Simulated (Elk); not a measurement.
An Elk run on CsBr with settings drawn from a wide range, so not all are converged; totals and levels move with the basis, and no second program has checked them. The calculation used Elk 11.2.3 with local patches, DFT, revPBE, all-electron APW+lo, Dirac cores, scalar-relativistic bands. Elk's input is in atomic units.

Command: `OMP_NUM_THREADS=1 elk` The run took about 17 s on 1 thread of a shared machine.

```
tasks
  0
  110
  115
  10

xctype
  21

rgkmax
  6

gmaxvr
  12

lmaxapw
  9

lmaxo
  8

lmaxi
  2

nrmtscf
  2.5

nempty
  6

epspot
  1e-06

epsengy
  0.0001

maxscl
  100

swidth
  0.0005

stype
  3

lradstp
  4

mixtype
  3

hmaxvr
  6

tforce
  .false.

sppath
  './'

avec
  8.30983280056 0.00000000000 0.00000000000
  0.00000000000 8.30983280056 0.00000000000
  0.00000000000 0.00000000000 8.30983280056

atoms
  2
  'Cs.in'
  1
  0.000000000000 0.000000000000 0.000000000000   0.000 0.000 0.000
  'Br.in'
  1
  0.500000000000 0.500000000000 0.500000000000   0.000 0.000 0.000

ngridk
  4 4 4

wplot
  120 100 1
  -0.55 0.3
```

Muffin-tin radii in the species files: Br 2.04, Cs 2.38 bohr.

The cell comes from COD entry 9008788, which wasn't checked; take it as a given geometry. It is an old determination, and later ones may differ. The listed cell was then made from it by scaling, straining or moving an atom.

Spin–orbit coupling is left out, though it moves levels of the heavy atoms by tenths of an eV or more.

Problem. What does the run give?

Solution. It converged; total energy -10397.4408 Ha, charge error 0.0005 e; sphere charges Cs1 51.97, Br2 32.34 e; gap 4.51 eV; Cs1 core levels 1s 35766.8, 2s 5602.7, 2p1/2 5269.9, 2p3/2 4917.6, 3s 1159.5, 3p1/2 1020.6, 3p3/2 953.0, 3d3/2 709.2, 3d5/2 694.9, 4s 213.3, 4p1/2 163.4, 4p3/2 149.7 eV below the valence-band top; 15 SCF iterations.
